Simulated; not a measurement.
Wanted: the native input for a run.

```
Task                                : band structure
Functional                          : revPBE
Potentials or basis                 : built-in PAW
Cutoff                              : 420 eV (not typed: the program's choice for these potentials)
k mesh                              : 10 × 10 × 10
Occupations                         : fermi-dirac, width 0.05 eV
Spin                                : collinear spin, ferromagnetic start
Starting moments                    : [3.0, 0.0, 0.0, 0.0] μB
Path                                : [["G", "L", "B1"], ["B", "Z", "G", "X"], ["Q", "F", "P1", "Z"], ["L", "P"]]
Points for each segment of the path : 14
```

Crystal: NaCrO2.

```
Cr Na O
1.0
     1.49540    0.86337    5.25411
    -1.49540    0.86337    5.25411
     0.00000   -1.72674    5.25411
Cr Na O
1 1 2
Direct
  0.00000 0.00000 0.00000
  0.50000 0.50000 0.50000
  0.73280 0.73280 0.73280
  0.26720 0.26720 0.26720
```

The cell is a database's computed one.

One way to write it, as run:

input.yaml

```yaml
crystal:
  lattice:
    - [1.4954021916, 0.8633708579, 5.2541103959]
    - [-1.4954021916, 0.8633708579, 5.2541103959]
    - [0.0, -1.7267417157, 5.2541103959]
  atoms:
    - { symbol: Cr, position: [0.0, 0.0, 0.0], spin: 3.0 }
    - { symbol: Na, position: [0.5, 0.5, 0.5] }
    - { symbol: O, position: [0.73280372, 0.73280372, 0.73280372] }
    - { symbol: O, position: [0.26719628, 0.26719628, 0.26719628] }
hamiltonian:
  xc: revpbe
  pseudopotentials: { kind: paw }
magnetization:
  spin_polarized: true
kpoints:
  mp_grid: { grid: [10, 10, 10] }
  band_path:
    path:
      - [[0.0, 0.0, 0.0], [0.5, 0.0, 0.0], [0.5, 0.1846680187, -0.1846680187]]
      - [[0.8153319813, 0.5, 0.1846680187], [0.5, 0.5, 0.5], [0.0, 0.0, 0.0], [0.3423340093, 0.0, -0.3423340093]]
      - [[0.6576659907, 0.3423340093, 0.0], [0.5, 0.5, 0.0], [0.6576659907, 0.6576659907, 0.1846680187], [0.5, 0.5, 0.5]]
      - [[0.5, 0.0, 0.0], [0.8153319813, 0.3423340093, 0.3423340093]]
    npoints: 14
scf:
  occupations: { method: fermi_dirac, width: 0.05 }
  n_extra_bands: 10
output:
  forces: true
  stress: true
  eigenvalues: true
  fatbands: true
```

Potentials or basis: built-in PAW.

Launch:

```console
$ dft run input.yaml --threads 2 --pin off --max-ram 5632MiB --backend cpu --events-out ev --progress --plain --runs-dir out
```

It gave:

- Pressure: 8.3 GPa
- Largest force: 0.049 eV/Å
- Band gap on the k mesh: 1.45 eV, indirect (least direct gap 1.67 eV)
- Band gap along the path: 1.46 eV, indirect (least direct gap 1.67 eV)
- Net moment: 3.00 μB per cell
- Absolute moment: 3.05 μB per cell
- Site moments: Cr +2.43; Na +0.00; O +0.02 μB

Caveat: the pressure holds a Pulay correction of +0.6 GPa for the finite cutoff; a cell with one magnetic atom can't hold antiferromagnetic order, which such compounds often take; the PAW data sets come from PBE, with cores solved anew for the run's functional, which leaves a small shift of forces and pressure.

Run time: 13 s on 2 threads of Arm Neoverse V2, with other jobs on the host, peak memory 0.47 GiB.
